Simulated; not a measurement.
Clean, relaxed (110) surface of GaP, space group F-43m (No. 216) (top face towards +c; held atoms: 1, 2, 3, 4, 5, 6, 7, 8, 9, 10, 11, 12, 13, 14, 15, 16):

```xyz
32
Lattice="7.7016 0.0000 0.0000 0.0000 10.8917 0.0000 0.0000 0.0000 21.7762" Properties=species:S:1:pos:R:3 pbc="T T T"
Ga    1.9254    8.1688    8.0000
Ga    1.9254    2.7229    8.0000
Ga    5.7762    8.1688    8.0000
Ga    5.7762    2.7229    8.0000
P     3.8508    1.3615    8.0000
P     3.8508    6.8073    8.0000
P     0.0000    1.3615    8.0000
P     0.0000    6.8073    8.0000
Ga    3.8508    5.4458    9.9254
Ga    3.8508    0.0000    9.9254
Ga    0.0000    5.4458    9.9254
Ga    0.0000    0.0000    9.9254
P     5.7762    9.5302    9.9254
P     5.7762    4.0844    9.9254
P     1.9254    9.5302    9.9254
P     1.9254    4.0844    9.9254
Ga    5.7762    2.7322   11.9447
Ga    5.7762    8.1781   11.9447
Ga    1.9254    2.7322   11.9447
Ga    1.9254    8.1781   11.9447
P     0.0000    6.8310   11.8658
P     0.0000    1.3852   11.8658
P     3.8508    6.8310   11.8658
P     3.8508    1.3852   11.8658
Ga    0.0000   -0.3444   13.4058
Ga    0.0000    5.1014   13.4058
Ga    3.8508   -0.3444   13.4058
Ga    3.8508    5.1014   13.4058
P     1.9254    3.9372   13.9938
P     1.9254    9.3830   13.9938
P     5.7762    3.9372   13.9938
P     5.7762    9.3830   13.9938
```

The calculation used DFT PBE+D3(BJ), scalar-relativistic, plane waves, PAW. Cutoff 420 eV; k points 2×2×1 on the computed 37-atom cell (Γ-centred); Gaussian smearing, width 0.05 eV; no spin polarisation. The cell repeats along c with a dipole correction in the vacuum.

GeCl4 is put on the top face, one molecule per 83.9 Å², and relaxed from 2 starts; the cell is lengthened along c to keep the vacuum. E_ads is per molecule, from the clean relaxed slab and the free relaxed molecule; negative means bound; no zero-point or thermal terms, forces under 0.04 eV/Å, and the free molecule is spin-polarised where open-shell. Heights count from the highest slab atom. Δp counts per cell along +c.

```tsv
start	E_ads (eV)	molecule	lowest atom's height (Å)	shortest contact	Δp (e·Å)
random tilt, lowest atom Cl over a top P site	-0.20	whole	3.06	Cl–P 3.38 Å	-0.076
flat, lowest atom Cl over a top P site	-0.55	whole	1.80	Cl–Ga 2.98 Å	+0.132
```

Each end is the local minimum that its start leads to.

Wall times, where recorded: PBE+D3(BJ) cell relaxation (2 atoms), 2.1 s; PBE+D3(BJ) single point (3 runs, 5 to 37 atoms), 4 to 32 s each; PBE+D3(BJ) relaxation (3 runs, 32 to 37 atoms), 62 s to 19 min each. They ran on 4 threads of various AMD EPYC, Arm Neoverse and Intel Xeon processors. Launch command of the longest: `dft run input.yaml --threads 4 --pin off --max-ram 10240MiB --backend cpu --events-out ev --progress --plain --runs-dir out`. The times give a sense of scale, and aren't a controlled comparison. The hosts were shared with other jobs. The program was a development build.
